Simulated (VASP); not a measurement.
Write the native input for VASP 6.6.1 that does the following.

* Task: single point
* Functional: PBEsol
* Potentials or basis: VASP PAW PBE potentials, release 64 (Hg, S)
* Cutoff: 520 eV
* k mesh: 14 × 14 × 14
* Occupations: gaussian, width 0.1 eV
* Spin: no spin polarisation
* Dipole correction: no
* Further INCAR settings: ALGO = Normal; EDIFF = 1e-07; NBANDS = 16

The structure of HgS lies in POSCAR:

```
HgS
1.0
    0.0000000000      2.7261289755      2.7261289755
    2.7261289755      0.0000000000      2.7261289755
    2.7261289755      2.7261289755      0.0000000000
Hg S
1 1
Direct
    0.0000000000      0.0000000000      0.0000000000
    0.5000000000      0.5000000000      0.5000000000
```

Measurements of this composition are mostly on another form, of space group No. 152.

One way to write it, as run:

INCAR

```
ALGO = Normal
EDIFF = 1E-7
ENCUT = 520
GGA = PS
ISIF = 2
ISMEAR = 0
LASPH = True
LCHARG = False
LREAL = False
LWAVE = False
NBANDS = 16
NELM = 100
PREC = Accurate
SIGMA = 0.1
```

KPOINTS

```
k-points
0
Gamma
  14 14 14
```

Potentials or basis: VASP PAW PBE potentials, release 64 (Hg, S).

Launch:

```sh
$ cat potpaw_PBE.64/Hg/POTCAR potpaw_PBE.64/S/POTCAR > POTCAR
$ mpirun -np 1 vasp_std > vasp.out
```

Results of the run:

```yaml
Pressure: 0.6 GPa
Band_gap_on_the_k_mesh: none (metal or under the smearing width)
```

Caveat: the PAW data sets were made with another functional, which shifts forces and pressure a little.

Wall time 56 s on 1 thread of Intel(R) Xeon(R) Platinum 8488C (Sapphire Rapids), on a shared host, peak memory 0.21 GiB.
